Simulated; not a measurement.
## Kick along a soft mode, then relaxed in Ga$_{2}$O$_{3}$

Level of theory: DFT LDA, scalar-relativistic, plane waves, PAW. Cutoff 420 eV, Γ-centred 10×10×4 k-points, Gaussian smearing of 0.05 eV. No spin polarisation. Energies are free energies at this smearing, counted from the undisturbed cell; pressure is positive in compression.

The undisturbed cell (relaxed at this level; this form isn't the usual structure):

```
CELL_PARAMETERS angstrom
1.38140 -4.59127 0.00000
1.38140 4.59127 0.00000
0.00000 0.00000 7.05188
ATOMIC_POSITIONS crystal
Ga 0.24865 0.75135 0.75000
Ga 0.75135 0.24865 0.25000
Ga 0.00000 0.00000 0.00000
Ga 0.00000 0.00000 0.50000
O 0.36138 0.63862 0.42595
O 0.63862 0.36138 0.57405
O 0.63862 0.36138 0.92595
O 0.36138 0.63862 0.07405
O 0.10452 0.89548 0.25000
O 0.89548 0.10452 0.75000
```

The atoms are moved along a zone-centre mode of 50i cm⁻¹ (Å):

| atom | ux | uy | uz |
| --- | --- | --- | --- |
| Ga1 | 0.000 | 0.000 | 0.117 |
| Ga2 | 0.000 | 0.000 | 0.117 |
| Ga3 | 0.000 | 0.035 | -0.030 |
| Ga4 | 0.000 | -0.035 | -0.030 |
| O5 | 0.000 | -0.048 | -0.142 |
| O6 | 0.000 | -0.048 | -0.142 |
| O7 | 0.000 | 0.048 | -0.142 |
| O8 | 0.000 | 0.048 | -0.142 |
| O9 | 0.000 | 0.000 | -0.091 |
| O10 | 0.000 | 0.000 | -0.091 |

Cell and atoms are then relaxed.

**Question.** Does the relaxation return to the undisturbed structure?

**Answer.** No. It ends 84.3 meV/atom below it. The final space group reads Cmc2_1 (tolerance 0.01 Å) and the volume changes by 30.83 %.

Final structure:

```
Ga O
1.0
     1.39890   -4.95720    0.00000
     1.39890    4.95720    0.00000
     0.00000    0.00000    8.43832
Ga O
4 6
Direct
  0.30939 0.69061 0.83471
  0.69061 0.30939 0.33471
  0.05871 0.94129 0.00686
  0.94129 0.05871 0.50686
  0.31736 0.68264 0.41031
  0.56525 0.43475 0.49855
  0.68264 0.31736 0.91031
  0.43475 0.56525 0.99855
  0.12700 0.87300 0.20853
  0.87300 0.12700 0.70853
```

The relaxation, step by step (energy from the first step; small jumps at an unchanged geometry come where the plane waves are selected anew for the new cell):

```tsv
step	ΔE (meV/atom)	largest force component (eV/Å)	pressure (GPa)
1	0.0	0.521	1.28
2	-1.4	0.360	0.46
4	-10.7	0.358	-0.01
5	-17.9	0.874	3.26
6	-42.1	0.472	0.43
8	-49.4	0.064	0.11
9	-49.4	0.006	0.00
10	-70.5	0.012	2.61
12	-73.7	0.125	0.25
13	-73.8	0.044	0.06
14	-73.8	0.002	-0.01
15	-80.9	0.007	0.87
17	-79.4	0.029	-0.09
18	-79.4	0.002	-0.01
19	-83.0	0.004	0.18
21	-82.1	0.008	-0.02
22	-82.0	0.007	0.00
23	-82.1	0.001	0.00
25	-83.1	0.001	0.00
26	-83.3	0.001	0.01
```

Cost: 1 run of about 17 core-minutes, on AMD EPYC 7R43 (Zen 3) (shared hosts).